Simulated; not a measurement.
LuPt₃: stiffness from a series of strains

```
CELL_PARAMETERS angstrom
4.02700 0.00000 0.00000
0.00000 4.02700 0.00000
0.00000 0.00000 4.02700
ATOMIC_POSITIONS crystal
Lu 0.00000 0.00000 0.00000
Pt 0.00000 0.50000 0.50000
Pt 0.50000 0.00000 0.50000
Pt 0.50000 0.50000 0.00000
```

Atoms are numbered in the order listed.

The cell comes from COD entry 1523563, which wasn't checked; take it as a given geometry.

Spin polarisation is left out, and whether a magnetic state lies lower isn't shown here.

No spin–orbit coupling, which matters for the heavy atoms here.

The calculation used an electronic-structure code, DFT, LDA, all-electron LAPW, scalar-relativistic.

The runs use a Γ-centred 8×8×8 k mesh, Fermi–Dirac smearing of 0.03 eV, basis error target 1 meV/atom, no spin polarisation.

The strain is applied along the Cartesian axes of the cell as listed (the other components stay zero). Fractional coordinates are held (clamped ions).

σ is the change of stress from the unstrained cell, whose pressure is -5.43 GPa (positive in compression); in σ tension is positive, so slopes are stress–strain coefficients at that pressure. In a metal the k mesh adds noise.

Only quantities that a quadratic follows smoothly over the whole series are listed; rougher ones are left out.

```csv
εzz,σzz (GPa),σxx (GPa)
-0.0200,-5.82,-3.51
0.0000,0.00,0.00
0.0100,2.63,1.54
0.0200,5.13,2.93
```

(1) Fit the series and read off the stiffness at zero strain.

(2) One run, at εzz = -0.0100, is withheld. Predict its row.

## Answers

(1) Least-squares fits y = p0 + p1 x + p2 x² to the rows give σzz (GPa): p1 = 274, p2 = -840; σxx (GPa): p1 = 161, p2 = -730. So C11 = 274 GPa and C12 = 161 GPa, which gives B = (C11 + 2 C12)/3 = 199 GPa.

(2) The fits give -2.83, -1.68; the run gave -2.80, -1.69.

Run times: 5 timed runs behind this (inputs of 4 atoms) took 4.1 to 4.5 min of wall time each (median 4.2 min), on one thread of Arm Neoverse V1 or Arm Neoverse V2. Launch command: `dft run input.yaml --threads 1 --pin off --max-ram 4096MiB --backend cpu --events-out ev --progress --plain --runs-dir out`. The hosts were shared with other jobs. The program was a development build.
